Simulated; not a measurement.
# BeSe (F-43m): single point with PBE

Aim: the single point of BeSe with PBE.

Program: an electronic-structure code. These are calculated values, not measurements. Logs are shortened: lines on timing, memory, paths and dates and some standing lists are left out, and cuts for length are marked.

### Step 1. The undisturbed crystal

It takes space group F-43m (No. 216, cubic). The conventional cell has a = 5.070 Å, b = 5.070 Å, c = 5.070 Å, α = 90.00°, β = 90.00°, γ = 90.00°. Se (site symmetry -43m) is surrounded by 4 Be at 2.20 Å. Be (site symmetry -43m) has 4 Se at 2.20 Å as nearest neighbours.

### Step 2. Single point, PBE (strain_z_fixed_volume = 0)

input.yaml reads:

```yaml
crystal:
  lattice:
    - [0.0, 2.535, 2.535]
    - [2.535, 0.0, 2.535]
    - [2.535, 2.535, 0.0]
  atoms:
    - { symbol: Se, position: [0.75, 0.75, 0.75] }
    - { symbol: Be, position: [0.0, 0.0, 0.0] }
kpoints:
  mp_grid: { grid: [9, 9, 9] }
scf:
  occupations: { method: fermi_dirac, width: 0.05 }
hamiltonian:
  xc: pbe
  pseudopotentials: { kind: all_electron, lapw: { basis_error: 0.001 } }
output:
  forces: true
  stress: true
  eigenvalues: true
```

Potentials or basis: all-electron LAPW, scalar-relativistic.

On the command line:

```bash
> dft run input.yaml --threads 1 --pin off --max-ram 3072MiB --backend cpu --events-out ev --progress --plain --runs-dir out
```

Log:

```text
Warning: RAYON_NUM_THREADS=1 ignored (pool sized by the plan → 1); use --threads N
LAPW: plane waves up to 8.233 Å⁻¹, error target 1.0e-3 eV per atom; small_component_spin mean_spin; Be in spheres of 0.906 Å, 4 of its electrons in bands, Dirac shells []; Se in spheres of 1.290 Å, 24 of its electrons in bands, Dirac shells [] (how accurate: hamiltonian.pseudopotentials.lapw.basis_error, Limitations)
Engine: dft, x86_64-unknown-linux-gnu
Pseudopotentials: kind: all_electron
Pseudopotential: Se, LAPW, valence charge 24, lapw/all_electron/scalar/gaussian/Se, Koelling and Harmon's equation, gaussian nucleus
Pseudopotential: Be, LAPW, valence charge 4, lapw/all_electron/scalar/gaussian/Be, Koelling and Harmon's equation, gaussian nucleus
Functional definition: PBE
  parameter kappa = 0.804
  parameter beta = 0.06672455060314922
  exchange = pbe_x(kappa = kappa, mu = beta*pi^2/3)
  correlation = pbe_c(beta = beta)
Crystal: 2 atoms, lattice volume = 32.581 Å³
Basis set: ecut = 258.27152095518653 eV, 331 PW (Γ), exchange–correlation at level 2
Bands: 18, of which v1, the nominal top of the filled ones, is band 14 counted from 1 (13 counted from 0)
Symmetry: 24 space group operations
Space group: F-43m (ITA 216), of the structure as read, at distance tolerance 3.2e-5 Å
k-points: 35 of 729 (time reversal used)
Non-local potential: Se, projectors of the file, none
Non-local potential: Be, projectors of the file, none
Initial density: superposition of atomic densities (chi_scale 0.1, normalization cell, long waves kept (reshape's long-wave potential 0.00 eV rms))
Initial wavefunctions: plane waves of lowest kinetic energy (no species holds an atomic orbital)
Functional: x = pbe(κ = 0.804, μ = 0.2195149727645171), c = pbe(β = 0.06672455060314922)
iter 1 solved again at ethr=1.64e-3 eV; its pass at ethr=1.00e-1 eV (dr2=4.60e-1 eV) is discarded
SCF iter   1: F=—  HF=-66529.255750 eV  |F-HF|=—  |Δ(HF+E_count)|=         —  Δρ=3.43e-2  dr2=4.62e-1  ethr=1.64e-3  ⟨swp⟩=2.0  Hψ=4218  notcnv=0
preconditioner: auto → none  [insulator: Δε(μ)=2.775 eV  Ē_g=12.446 eV  σ=0.050 eV  W_gap=1.00  n_scr=14 (ndim 8)  ℏωp=18.4 eV  f_vac=0.000  D(μ)=0.00/eV (n_scr^D=0)  ε∞_Penn≈3.2]
SCF iter   2: F=—  HF=-66529.148390 eV  |F-HF|=—  |Δ(HF+E_count)|=   1.07e-1  Δρ=1.43e-2  dr2=7.57e-2  ethr=1.64e-3  ⟨swp⟩=2.3  Hψ=1904  notcnv=0
iter 3 solved again at ethr=1.66e-6 eV; its pass at ethr=2.70e-4 eV (dr2=4.66e-4 eV) is discarded
SCF iter   3: F=—  HF=-66529.138481 eV  |F-HF|=—  |Δ(HF+E_count)|=   9.91e-3  Δρ=1.15e-3  dr2=4.71e-4  ethr=1.66e-6  ⟨swp⟩=2.1  Hψ=3160  notcnv=0
SCF iter   4: F=—  HF=-66529.138901 eV  |F-HF|=—  |Δ(HF+E_count)|=         —  Δρ=2.32e-4  dr2=2.45e-5  ethr=1.66e-6  ⟨swp⟩=2.7  Hψ=1785  notcnv=0
the basis was enlarged: its passes take 979.5 KiB over the memory plan, 1 of 1 planned eigensolver slots
SCF iter   5: F=—  HF=-66529.138874 eV  |F-HF|=—  |Δ(HF+E_count)|=   2.71e-5  Δρ=4.37e-5  dr2=3.82e-7  ethr=8.75e-8  ⟨swp⟩=2.0  Hψ=1750  notcnv=0
SCF iter   6: F=-66529.138875 eV  HF=-66529.138875 eV  |F-HF|=3.19e-8  |Δ(HF+E_count)|=   1.56e-6  Δρ=1.14e-5  dr2=3.80e-8  ethr=1.37e-9  ⟨swp⟩=3.0  Hψ=1890  notcnv=0
SCF 1 converged in 6 iterations: F = -66529.138875 eV  dr2 = 3.80e-8
SCF converged after 6 iterations
Free energy (F): -66529.138875 eV
Harris-Foulkes:  -66529.138875 eV  (|F-HF|=3.19e-8)
Internal energy: -66529.138875 eV  (E = F + TS)
E sigma→0 (E₀):  -66529.138875 eV
Fermi energy:    9.414161 eV
--- Per-component energies (eV) ---
  E_band       = -1776.398444
  E_kinetic    = 68096.607387
  E_xc         = -2475.867028
  E_electrostatic = -132149.879234  (all electrons and nuclei)
  E_smearing   = -0.000000  (= −TS)
  E_closure    = 0.000000  (closes the sum)
  E_atoms      = -66520.352722  (free atoms, spherical and without spin; not in F)
  Σ components = -66529.138875   (vs F -66529.138875, Δ=0.00e0)
  Basis errors (estimates in eV, not in F): energy 5.0e-4 per atom: plane waves 4.6e-4 (2.7e-4 summed), levels above the bands 2.9e-77, relativity 7.3e-9, radial functions 3.6e-5, core shells 5.7e-11; eigenvalues (radial functions only) 1.9e-6; not estimated: angular momenta, meshes, grids; target (lapw.basis_error) 1.0e-3; muffin-tin radii Be 0.906 Å, Se 1.290 Å
--- Forces (eV/Å), atoms counted from 1 ---
  atom   1  Se     0.00000000    -0.00000000     0.00000000
  atom   2  Be    -0.00000000     0.00000000    -0.00000000
  max |Σ_I F_I| component: 4.16e-17 eV/Å
--- Stress (GPa, compression-positive) ---
        5.351052      -0.000000      -0.000000
       -0.000000       5.351052       0.000000
       -0.000000       0.000000       5.351052
  P = ⅓ Tr σ = 5.3511 GPa (53.511 kbar)
--- Band table (eV; the first three rows and the last of 35) ---
  k-point 0: bands = ["-198.9491", "-138.4169", "-138.4169", "-138.4169", "-91.5455", "-38.6445", "-38.6445", "-38.6445", "-38.6376", "-38.6376", "-5.9714", "8.1180", "8.1180", "8.1180", "12.8137", "13.1319", "13.1319", "13.1319"]
  k-point 1: bands = ["-198.9491", "-138.4169", "-138.4169", "-138.4169", "-91.5454", "-38.6444", "-38.6444", "-38.6444", "-38.6375", "-38.6375", "-5.8417", "6.9864", "7.9344", "7.9344", "12.8517", "13.4337", "13.4337", "14.2528"]
  k-point 2: bands = ["-198.9491", "-138.4169", "-138.4169", "-138.4169", "-91.5454", "-38.6442", "-38.6441", "-38.6441", "-38.6375", "-38.6375", "-5.4786", "5.0372", "7.5486", "7.5486", "12.7710", "13.9759", "13.9759", "16.2918"]
  k-point 34: bands = ["-198.9491", "-138.4169", "-138.4169", "-138.4169", "-91.5454", "-38.6438", "-38.6434", "-38.6425", "-38.6378", "-38.6370", "-4.0245", "3.3975", "4.1414", "4.9284", "13.9966", "14.9263", "15.6205", "17.3542"]
```

Run time: 14 s. Hardware: 1 thread of Intel Xeon at 2.50GHz (Skylake/Cascade Lake), shared host; peak memory 0.27 GiB.

What came out:

```yaml
Free_energy: -66529.1389 eV
Pressure: 5.4 GPa
Band_gap_on_the_k_mesh: 2.62 eV, indirect (least direct gap 4.70 eV)
```

Levels at points of the mesh, in eV from the valence-band top:
```csv
k point,band 11,band 12,band 13,band 14,band 15,band 16,band 17,band 18
"(0.00, 0.00, 0.00)",-14.09,0.00,0.00,0.00,4.70,5.01,5.01,5.01
```

Caveat: an odd mesh through Γ misses points on the zone boundary, where band edges often lie.
